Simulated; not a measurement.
**Calculated ¹⁷O NMR of the central transition for K2CaC2O6**

Cell: a Materials Project structure (computed, not necessarily an observed phase) whose atoms were relaxed with PBE, the cell held.

```cif
data_K2CaC2O6
_symmetry_space_group_name_H-M 'R-3m:H'
_symmetry_Int_Tables_number 166
_cell_length_a 5.3911
_cell_length_b 5.3911
_cell_length_c 17.9067
_cell_angle_alpha 90.000
_cell_angle_beta 90.000
_cell_angle_gamma 120.000
loop_
_atom_site_label
_atom_site_type_symbol
_atom_site_symmetry_multiplicity
_atom_site_Wyckoff_symbol
_atom_site_fract_x
_atom_site_fract_y
_atom_site_fract_z
K K 6 c 0.0000 0.0000 0.7899
Ca Ca 3 a 0.0000 0.0000 0.0000
C C 6 c 0.0000 0.0000 0.4123
O O 18 h 0.1387 0.8613 0.5871
```

One atom of each set is listed; the run and its k-mesh use a cell of 11 atoms with edges of 6.73, 6.73, 6.73 Å.

Level of theory: DFT, PBE, plane waves and PAW, scalar-relativistic, 420 eV cutoff, Γ-centred 5×5×5 k-points, Fermi–Dirac smearing 0.02 eV.

¹⁷O has I = 5/2 and Q = -25.58 mb (Pyykkö 2018); at 23.5 T its Larmor frequency is ν₀ = 135.7 MHz. Only the quadrupole interaction is simulated: positions count from each site's isotropic chemical shift, and J coupling is left out, as are shift anisotropy and dipolar coupling, which fast spinning averages.

Task: Simulate the second-order pattern (fast magic-angle spinning, Gaussian broadening 0.1 kHz) of site O (1 C at 1.29 Å; also 1 Ca at 2.31 Å, 3 K at 2.82–2.96 Å).

Result: The calculation gives C_Q = -7.45 MHz and η = 0.98, so ν_Q = 1.12 MHz and the centre of gravity lies at -23.8 ppm (-3.23 kHz).

(offset (kHz), height): (-7.526, 0), (-7.321, 0), (-7.116, 4), (-6.912, 13), (-6.707, 14), (-6.502, 14), (-6.297, 15), (-6.092, 15), (-5.887, 16), (-5.683, 16), (-5.478, 17), (-5.273, 18), (-5.068, 19), (-4.863, 20), (-4.658, 21), (-4.454, 23), (-4.249, 25), (-4.044, 41), (-3.839, 63), (-3.634, 81), (-3.430, 100), (-3.225, 68), (-3.020, 54), (-2.815, 46), (-2.610, 41), (-2.405, 38), (-2.201, 35), (-1.996, 32), (-1.791, 30), (-1.586, 29), (-1.381, 27), (-1.177, 26), (-0.972, 25), (-0.767, 24), (-0.562, 23), (-0.357, 22), (-0.152, 21), (0.052, 5), (0.257, 0), (0.462, 0)

The relaxation (4 steps) took 32 s of wall time (32 s of CPU time) and 0.5 GiB at its peak, on 1 thread of Arm Neoverse V1 (aarch64; 8 cores open to the job, memory cap 2.5 GiB, no GPU), a shared host with a load of 0.2 a core.
